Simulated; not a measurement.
## LiAlH4: computed properties

Method: DFT PBE+D3(BJ), scalar-relativistic, plane waves, PAW.

Cutoff 420 eV; k points 6×4×4 on the computed 24-atom cell (Γ-centred); Gaussian smearing, width 0.02 eV; no spin polarisation.

The structure is relaxed at this level of theory with its symmetry kept. Whether it is the stable form of this composition wasn't checked.

```
CELL_PARAMETERS angstrom
4.66928 0.00000 -0.02920
0.00000 6.89149 0.00000
-2.93982 0.00000 7.28679
ATOMIC_POSITIONS crystal
Li 0.49999 0.48929 0.80501
Li 0.50001 0.98929 0.69499
Li 0.50001 0.51071 0.19499
Li 0.49999 0.01071 0.30501
Al 0.09836 0.19648 0.91952
Al 0.90164 0.69648 0.58048
Al 0.90164 0.80352 0.08048
Al 0.09836 0.30352 0.41952
H 0.73218 0.23527 0.79782
H 0.26782 0.73527 0.70218
H 0.26782 0.76473 0.20218
H 0.73218 0.26473 0.29782
H 0.26673 0.41216 0.95829
H 0.73327 0.91216 0.54171
H 0.73327 0.58784 0.04171
H 0.26673 0.08784 0.45829
H 0.14215 0.11762 0.12450
H 0.85785 0.61762 0.37550
H 0.85785 0.88238 0.87550
H 0.14215 0.38238 0.62450
H 0.27747 0.06146 0.82803
H 0.72253 0.56146 0.67197
H 0.72253 0.93854 0.17197
H 0.27747 0.43854 0.32803
```

**Question.** Kohn–Sham band gap?

**Answer.** 4.15 eV, indirect from Γ to (-0.474, 0.000, 0.130).

**Question.** Löwdin character of the top 1 eV of the valence band?

**Answer.** H 1s 77 %, Al 3p 20 %.

**Question.** Löwdin character of the lowest 1 eV of the conduction band?

**Answer.** Al 3p 45 %, H 1s 17 %, Al 3s 11 %, unprojected 20 %.

**Question.** Electron masses at the edge by Cartesian direction of the standard setting (m_e; degenerate bands sorted by energy; no spin-orbit coupling)?

**Answer.** x: 0.57; y: 0.78; z: 0.72.

**Question.** Hole masses at the edge by Cartesian direction of the standard setting (m_e; degenerate bands sorted by energy; no spin-orbit coupling)?

**Answer.** x: 1.4; y: 0.84; z: 0.68.

**Question.** Bulk modulus?

**Answer.** 15.9 GPa.

**Question.** Its pressure derivative?

**Answer.** 3.1.

**Question.** Electronic dielectric constant xx, yy, zz of the standard setting (independent particles)?

**Answer.** 3.6, 3.8, 3.6.

Cost: 12 runs of about 13 core-minutes in all, on AMD EPYC 9R45 (Zen 5) (shared hosts).